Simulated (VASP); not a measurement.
The system is ZnIn2S4.

```
Zn In S
1.0
     3.92909    0.00000    0.00000
    -1.96455    3.40269    0.00000
     0.00000    0.00000   28.20689
Zn In S
2 4 8
Direct
  0.33333 0.66667 0.53640
  0.66667 0.33333 0.46360
  0.33333 0.66667 0.12452
  0.66667 0.33333 0.87548
  0.00000 0.00000 0.73229
  0.00000 0.00000 0.26771
  0.66667 0.33333 0.55537
  0.33333 0.66667 0.20998
  0.66667 0.33333 0.08390
  0.33333 0.66667 0.91610
  0.66667 0.33333 0.79002
  0.66667 0.33333 0.31037
  0.33333 0.66667 0.44463
  0.33333 0.66667 0.68963
```

The cell comes from a database or a generator and needn't be the stable form of this composition.

Base run:

- Program: VASP 6.6.1
- Functional: r2SCAN
- Potentials or basis: VASP PAW PBE potentials, release 64 (Zn, In_d, S)
- Cutoff: 520 eV
- k mesh: 8 × 8 × 1
- Occupations: fermi-dirac, width 0.02 eV
- Spin: no spin polarisation

Its results: band gap on the k mesh 0.62 eV, direct; pressure -1.8 GPa; largest force 0.233 eV/Å.

**Question.** The run is repeated on the same cell with these changes: functional from r2SCAN to PBE. What comes out?

**Answer.** Band gap on the k mesh 0.39 eV, direct; pressure -0.1 GPa; largest force 0.016 eV/Å.

r2SCAN gives the wider gap, since meta-GGAs in the generalised Kohn-Sham scheme recover part of the derivative discontinuity.

Caveats: spin-orbit coupling is left out, which moves the levels of the heavy elements; the PAW data sets were made with another functional, which shifts forces and pressure a little (some runs).

Time and hardware: of two timed runs behind this (inputs of 14 atoms), the shorter took 7.4 min of wall time and the longer 34 min, on one MPI rank of Intel Xeon Platinum 8488C (Sapphire Rapids). Launch command: `mpirun -np 1 vasp_std > vasp.out`. The hosts were shared with other jobs, which can slow a run.
